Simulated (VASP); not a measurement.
Here is a VASP 6.6.1 calculation.

Contents of INCAR:

```
SYSTEM = LaAs
PREC = Accurate ; ENCUT = 520
EDIFF = 1E-7 ; ISMEAR = -1
SIGMA = 0.05 ; LREAL = .False.
LASPH = .True. ; NELM = 100
ALGO = Normal ; ISIF = 2
LWAVE = .False. ; LCHARG = .False.
GGA = PE ; NBANDS = 15
```

Contents of KPOINTS:

```
regular mesh
0
Gamma
  8 8 8
  0 0 0
```

The input POSCAR:

```
LaAs
1.0
    0.0000000000      3.0755000000      3.0755000000
    3.0755000000      0.0000000000      3.0755000000
    3.0755000000      3.0755000000      0.0000000000
La As
1 1
Direct
    0.4913660000      0.4936340000      0.5085850000
    0.0082380000     -0.0048060000      0.0075660000
```

Potentials or basis: VASP PAW PBE potentials, release 64 (La, As).

Launch:

```sh
$ cat potpaw_PBE.64/La/POTCAR potpaw_PBE.64/As/POTCAR > POTCAR
$ mpirun -np 1 vasp_std > vasp.out
```

Question: Estimate the largest force.

Answer: 0.211 eV/Å.

Question: What does it give for the band gap on the k mesh?

Answer: None (metal or under the smearing width).

Question: Predict the pressure.

Answer: 1.5 GPa.

Forces on the atoms (eV/Å):
```
La   0.005  0.138  0.161
As  -0.005 -0.138 -0.161
```

The run has no spin-orbit coupling, so splittings on La are missing.

The PBE single point behind this (2 atoms in its input) needed 2.3 min on one MPI rank of Intel Xeon Platinum 8488C (Sapphire Rapids). The host was shared with other jobs.
